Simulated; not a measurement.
**BePd under pressure: fit and missing row**

BePd, Pm-3m, a = 2.798 Å. The structure is a COD entry; whether it is the stable form wasn't checked. The program: PBEsol, PAW, 420 eV, Γ-centred 14×14×14 mesh on 2 atoms, Gaussian smearing 0.10 eV; no spin polarisation. Cell and atoms are relaxed at each pressure, and no other structure is tried, so the rows at high pressure may lie past a change of phase.

```tsv
V (Å³/atom)	P (GPa)
8.969	60.04
9.716	30.00
10.238	14.93
10.537	7.97
?	2.99
10.948	-0.01
11.128	-3.01
```

Problem. Take V0 = 10.948 Å³/atom, count pressures from its P0 = -0.01 GPa, fit the third-order Birch–Murnaghan form to the other rows, and predict the missing volume.

Solution. With the Eulerian strain f = ½[(V0/V)^(2/3) − 1] and y = (P − P0)/[3f(1 + 2f)^(5/2)], the form is the line y = B0 + 1.5 B0 (B0′ − 4) f. Rows (f, y): 0.07108, 202.0; 0.04142, 197.9; 0.02286, 194.8; 0.01292, 193.2; -0.00541, 189.9. Means f = 0.02857, y = 195.56; Σ(Δf)² = 0.003404, ΣΔfΔy = 0.5374; the slope is their ratio. y = 191.0 + 157.9 f GPa, so B0 = 191.0 GPa and B0′ = 4 + 2 × (157.9)/(3 × 191.0) = 4.55. P = 2.99 GPa is met at f = 0.00508 (y = 191.80), so V = V0 (1 + 2f)^(−3/2) = 10.783 Å³/atom. The run gave 10.783 Å³/atom, the same to the digits shown.

The mesh isn't the same in all rows (14×14×14, 16×16×16).

Time and hardware: 7 of the runs behind this (inputs of 2 atoms) took 6 to 10 s of wall time each (median 9.2 s), on one thread of Arm Neoverse V1. For example: PBEsol cell relaxation, 10 s. Launch command of the longest: `dft run input.yaml --threads 1 --pin off --max-ram 2560MiB --backend cpu --events-out ev --progress --plain --runs-dir out`. The hosts were shared, so the times are rough. The program was a development build.
